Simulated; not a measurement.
LaRhGe₃

Method: PBE, scalar-relativistic; no spin polarisation; PAW, 420 eV, 10×10×10 k-mesh, Gaussian smearing of 0.05 eV; PAW files: the program's generated set soft_2.

```xyz
5
Lattice="-2.2323 2.2323 5.0751 2.2323 -2.2323 5.0751 2.2323 2.2323 -5.0751" Properties=species:S:1:pos:R:3 pbc="T T T"
Ge    2.2323    0.0000    3.4661
Ge    0.0000    2.2323    3.4661
Ge    0.0000    0.0000    0.0042
La    0.0000    0.0000    5.8814
Rh    0.0000    0.0000    2.4257
```

The chain of runs began from a structure of the Materials Project database, expanded in volume; all values here are this work's own. Such entries can be computed or ordered models and not known phases.

The run above is the reference. The same cell was run again with other input settings; several of them aren't fit for production, so the rows show the settings' effect and aren't properties of the material.

```tsv
keys changed	outcome	ΔE (meV/atom)	P (GPa)	gap on the mesh (eV)	cell moment (μB)	largest force component (eV/Å)	SCF iterations	rough core-seconds	new warnings
none (reference)	converged	0.0	0.0	metal	–	0.006	–	–	–
kpoints.mp_grid.grid: [10, 10, 10] → [3, 3, 3]; hamiltonian.xc: "pbe" → "revpbe"	converged	–	1.2	metal	–	0.540	7	6	–
basis.ecutwfc: 420 → "14.7 Ry"; hamiltonian.hubbard: {"sites": [{"species": "Rh", "l": "d", "u_eff": 4.0}], "double_counting": "fll"}; scf.mixing.preconditioner: "none"	converged	–	-0.7	metal	–	0.608	13	80	cutoff below recommended; filled band counts differ across k points
crystal.symmetry: {"detect": false}	converged	0.0	0.0	metal	–	0.006	8	400	–
scf.convergence.dr2_threshold: 1e-05	converged	0.0	0.0	metal	–	0.006	6	70	force scf threshold loose; stress scf threshold loose
```

ΔE is the energy with the smearing extrapolated to zero. It is left out where the change alters the Hamiltonian or the spin treatment. The varied runs start from atomic densities (corrected by the program's trained start where that serves), with the default search for lower states unless a row changes it.

(1) What happens with these changes: scf.occupations.method: "gaussian" → "methfessel_paxton"; scf.occupations.width: 0.05 → 0.3; kpoints.mp_grid.grid: [10, 10, 10] → [12, 12, 12]?

(2) What happens with these changes: hamiltonian.dispersion: "d3bj"?

Answers:

(1) outcome converged, ΔE (meV/atom) 0.3, P (GPa) -0.1, gap on the mesh (eV) metal, largest force component (eV/Å) 0.018, SCF iterations 8, rough core-seconds 130.

(2) outcome converged, P (GPa) -3.5, gap on the mesh (eV) metal, largest force component (eV/Å) 0.008, SCF iterations 8, rough core-seconds 80.

The pair part of a dispersion correction pulls inward (a three-body part mostly pushes out), and in metals and ionic crystals with large ions it often overbinds.

3 further runs (cut off, refused for memory, with changed atoms or starts, or in doubt) are left out.

Of the reference: These numbers lack spin–orbit coupling.

Hardware for the timed runs behind this: 4 threads of Arm Neoverse N1. The hosts were shared, and the program was a development build.
